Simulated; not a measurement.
Input, command and steps of a relaxation.

```yaml
crystal:
  lattice:
    - [2.8658360676, 1.6545912251, 2.3421185453]
    - [-2.8658360676, 1.6545912251, 2.3421185453]
    - [0.0, -3.3091824503, 2.3421185452]
  atoms:
    - { symbol: Ba, position: [-0.0055646531, -0.0055646531, -0.0055646531] }
    - { symbol: Ir, position: [0.4946184264, 0.4946184264, 0.4946184264] }
    - { symbol: O, position: [0.4938126478, 0.9944219313, 0.4938126478] }
    - { symbol: O, position: [0.4938126478, 0.4938126478, 0.9944219313] }
    - { symbol: O, position: [0.9944219313, 0.4938126478, 0.4938126478] }
basis:
  ecutwfc: 420
kpoints:
  mp_grid: { grid: [12, 12, 12] }
hamiltonian:
  xc: pbe
scf:
  occupations: { method: gaussian, width: 0.1 }
output:
  forces: true
  stress: true
  eigenvalues: true
relax:
  adjacent_minimum: "off"
  f_tol: 0.01
  max_steps: 60
  cell: { stress_tol: 0.1 }
```

```bash
dft run input.yaml --threads 1 --pin off --max-ram 2560MiB --backend cpu --events-out ev --progress --plain --runs-dir out
```

Computed with DFT PBE, scalar-relativistic, plane waves, PAW.

Of 4 frames 4 are shown, positions in Å and forces in eV/Å; the SCF threshold varies from step to step. Steps run on the plane waves of an earlier cell, with a Pulay correction in the pressure. The basis is chosen afresh for the last frame, the zero of the energies, and at times for earlier ones too; energy and pressure can step there, also at an unchanged geometry. Where two frames share a geometry here, they differ by under 2 meV/atom and 0.3 GPa.

```xyz
5
Lattice="2.8658 1.6546 2.3421 -2.8658 1.6546 2.3421 0.0000 -3.3092 2.3421" Properties=species:S:1:pos:R:3:forces:R:3 pbc="T T T" step=1 free_energy_over_end_meV_per_atom=0.08 pressure_GPa=0.59
Ba    0.0000    0.0000   -0.0391    0.0000    0.0000    0.0001
Ir    0.0000    0.0000    3.4754    0.0000    0.0000   -0.0023
O    -1.4347    0.8283    4.6422    0.0008   -0.0005    0.0007
O     0.0000   -1.6566    4.6422    0.0000    0.0009    0.0007
O     1.4347    0.8283    4.6422   -0.0008   -0.0005    0.0007
5
Lattice="2.8712 1.6577 2.3431 -2.8712 1.6577 2.3431 0.0000 -3.3153 2.3431" Properties=species:S:1:pos:R:3:forces:R:3 pbc="T T T" step=2 free_energy_over_end_meV_per_atom=0.19 pressure_GPa=-0.11
Ba    0.0000    0.0000   -0.0389    0.0000    0.0000   -0.0012
Ir    0.0000    0.0000    3.4765    0.0000    0.0000   -0.0016
O    -1.4372    0.8298    4.6441    0.0002   -0.0001    0.0009
O     0.0000   -1.6595    4.6441    0.0000    0.0002    0.0009
O     1.4372    0.8298    4.6441   -0.0002   -0.0001    0.0009
5
Lattice="2.8699 1.6569 2.3437 -2.8699 1.6569 2.3437 0.0000 -3.3139 2.3437" Properties=species:S:1:pos:R:3:forces:R:3 pbc="T T T" step=3 free_energy_over_end_meV_per_atom=0.15 pressure_GPa=-0.01
Ba    0.0000    0.0000   -0.0394    0.0000    0.0000    0.0011
Ir    0.0000    0.0000    3.4775    0.0000    0.0000   -0.0034
O    -1.4365    0.8294    4.6454    0.0001    0.0000    0.0008
O     0.0000   -1.6587    4.6454    0.0000    0.0001    0.0008
O     1.4365    0.8294    4.6454   -0.0001    0.0000    0.0008
5
Lattice="2.8699 1.6569 2.3437 -2.8699 1.6569 2.3437 0.0000 -3.3139 2.3437" Properties=species:S:1:pos:R:3:forces:R:3 pbc="T T T" step=4 free_energy_over_end_meV_per_atom=0.00 pressure_GPa=0.01
Ba    0.0000    0.0000   -0.0394    0.0000    0.0000    0.0011
Ir    0.0000    0.0000    3.4775    0.0000    0.0000   -0.0034
O    -1.4365    0.8294    4.6454    0.0001    0.0000    0.0008
O     0.0000   -1.6587    4.6454    0.0000    0.0001    0.0008
O     1.4365    0.8294    4.6454   -0.0001    0.0000    0.0008
```

The run took 2.8 min on 1 thread of Arm Neoverse V1, with other jobs on the host, peak memory 0.61 GiB.

Spin–orbit coupling is left out, which can shift energies with elements as heavy as these. Spin polarisation was left out, and a magnetic state may lie lower.